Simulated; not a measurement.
## Relaxing rubidium (bcc)

Method: DFT, BLYP, plane waves (420 eV) with PAW, scalar-relativistic. The PAW files were generated under PBE, with cores re-solved for the functional.

k-point mesh 8×8×8, Fermi-Dirac smearing 0.1 eV, no spin polarisation. Cell and atoms relax.

Starting structure:

```xyz
1
Lattice="-2.7925 2.7925 2.7925 2.7925 -2.7925 2.7925 2.7925 2.7925 -2.7925" Properties=species:S:1:pos:R:3 pbc="T T T"
Rb    0.0000    0.0000    0.0000
```

Problem. What cell does the relaxation end in?

Solution. Im-3m with a = 5.757 Å; 95.42 Å³ per atom against 87.10 at the start (9.5 %).

Problem. How much energy does the relaxation gain?

Solution. 6.2 meV per atom.

Path of the relaxation (the plane waves are chosen anew near the end, which can shift the energy a little):

```csv
step,E − E(final) (meV/atom),V (Å³/atom),P (GPa),max force (eV/Å)
0,6.23,87.104,0.26,0.000
1,5.15,87.816,0.23,0.000
2,0.08,94.615,0.02,0.000
3,0.01,95.418,0.00,0.000
4,0.00,95.418,0.00,0.000
```

Run time: the BLYP relaxation behind this took 7.7 s on one thread (processor not recorded). The program was a development build.
